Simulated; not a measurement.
Space group Pm-3m (No. 221). a = 4.105 Å, b = 4.105 Å, c = 4.105 Å, α = 90.00°, β = 90.00°, γ = 90.00°
```tsv
atom	site	symmetry	x	y	z
Zr	1a	m-3m	0.0000	0.0000	0.0000
Al	3c	4/mm.m	0.0000	0.5000	0.5000
```

Equation of state of this ZrAl₃ structure (not necessarily the ground state), with shape and atoms relaxed at each volume where symmetry leaves them free. It has no gap at any of these volumes. The calculation used an electronic-structure code, DFT PBE, scalar-relativistic, plane waves, PAW.

Plane waves to 420 eV, a k mesh through Γ of 10×10×10 on the computed 4-atom cell and Gaussian smearing (0.10 eV); no spin polarisation.

| V (Å³/atom) | E − E(largest V) (meV/atom) | P (GPa) |
| --- | --- | --- |
| 15.214 | 50.95 | 17.00 |
| 15.733 | 4.69 | 11.72 |
| 16.251 | -25.74 | 7.20 |
| 16.770 | -42.58 | 3.31 |
| 17.289 | -47.72 | -0.03 |
| 17.807 | -42.80 | -2.90 |
| 18.326 | -29.25 | -5.35 |
| 19.017 | 0.00 | -8.05 |

Question: Fit a third-order Birch–Murnaghan equation to E(V).

Answer: V0 = 17.28 Å³/atom, B0 = 103 GPa, B0' = 4.1.

This form isn't the usual stable structure of the compound.

Wall times with 4 atoms in the input, where recorded: PBE single point (7 runs), 1.4 to 1.9 s each; PBE cell relaxation, 6.1 s. They ran on one thread of AMD EPYC 9R45 (Zen 5). The times give a sense of scale, and aren't a controlled comparison. The hosts were shared, so the times are rough. The program was a development build.
